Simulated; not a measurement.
A plane-wave DFT run (scalar-relativistic PAW potentials unless the input names others): input and command.

```yaml
crystal:
  lattice:
    - [2.4772132682, 0.0024290359, -0.2377062437]
    - [-1.229304259, 2.1506736695, 0.2377173549]
    - [-0.9330279391, -0.8974335381, 3.2824564005]
  atoms:
    - { symbol: B, position: [0.9911240035, 0.991466707, -0.0060232895] }
    - { symbol: "N", position: [0.6570249965, 0.324417293, 0.9928282895] }
basis:
  ecutwfc: 420
kpoints:
  mp_grid: { grid: [12, 12, 12], kspacing: 0.3 }
hamiltonian:
  xc: lda
scf:
  occupations: { method: fixed }
  max_iter: 60
output:
  forces: true
  eigenvalues: true
  stress: true
relax:
  adjacent_minimum: "off"
  f_tol: 0.001
  max_steps: 60
  cell: { stress_tol: 0.02, p_target: 25.0 }
```

```bash
dft run input.yaml --threads 1 --pin off --max-ram 3072MiB --backend cpu --events-out ev --progress --plain --runs-dir out
```

Question: What is wrong with this input?

Answer: The program refuses it, because of a mesh typed together with a spacing (kpoints.mp_grid.kspacing: not typed → 0.3). Without that key it is accepted.

Abridged log:
```
Error: invalid value for `kpoints.mp_grid.kspacing`: mutually exclusive with `grid` — set one or the other
```